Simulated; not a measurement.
YN (started from an entry of an open crystallographic database), relaxed with r2SCAN in a plane-wave code. The symmetry is Fm-3m (No. 225, cubic); conventional cell a = 4.896 Å, 14.67 Å³ an atom. Y has 6 N at 2.45 Å; N has 6 Y at 2.45 Å.

The axes x, y and z are those of this cell:
```
CELL_PARAMETERS angstrom
0.00000 2.44805 2.44805
2.44805 0.00000 2.44805
2.44805 2.44805 0.00000
ATOMIC_POSITIONS crystal
Y 0.00000 0.00000 0.00000
N 0.50000 0.50000 0.50000
```

Unstrained: The r2SCAN gap is indirect, 0.582 eV (Γ to X), below the direct gap of 0.983 eV at X. HSE06 gives an indirect gap of 1.094 eV, from Γ to X; the least direct gap is 1.561 eV at X. Meshes: r2SCAN 10×10×10, HSE06 6×6×6. Strains are changes of length per length. After each strain the atoms were relaxed again with r2SCAN within the symmetry that the strain leaves, so tilts or polar shifts that break it weren't tested; points keep the names that they have in the unstrained zone. Spin-unpolarised throughout; all numbers are computed.

Question: One strain changed the r2SCAN stress by xx +1.40, yy +5.80, zz +1.40 GPa (compression positive) and the gap by -0.109 eV (r2SCAN), -0.095 eV (HSE06). Which kind of strain was it, and roughly how large?

Answer: Uniaxial -1.57 % along y, other directions held. The pattern of the stress gives the kind; the size needs the stiffness, so it is an estimate.

Question: Estimate what biaxial -2.64 % in x and y, z held does to the gap.

Answer: r2SCAN: the gap goes from 0.582 to 0.417 eV (-0.165 eV); with r2SCAN the top three valence levels at Γ, degenerate before, become 2+1 from the top over 133 meV. HSE06: the gap goes from 1.094 to 0.938 eV (-0.156 eV). The r2SCAN energy rises by 29.5 meV an atom.

The meshes of the hybrids are coarse, so their gaps aren't converged to the digits shown.

The splittings at Γ are without spin-orbit coupling, which regroups them where it is of like size or larger.

Wall time of the runs with 2 atoms in the input: r2SCAN single point (3 runs), 1.5 to 1.7 s each; HSE06 single point (3 runs), 12 to 20 s each. They ran on 4 threads of Arm Neoverse V2 or Intel Xeon Platinum 8259CL (Skylake/Cascade Lake). Launch command: `dft run input.yaml --threads 4 --pin off --max-ram 5529MiB --backend cpu --events-out ev --progress --plain --runs-dir out`. Each time covers all that its run computed. The hosts were shared with other jobs. The program was a development build.
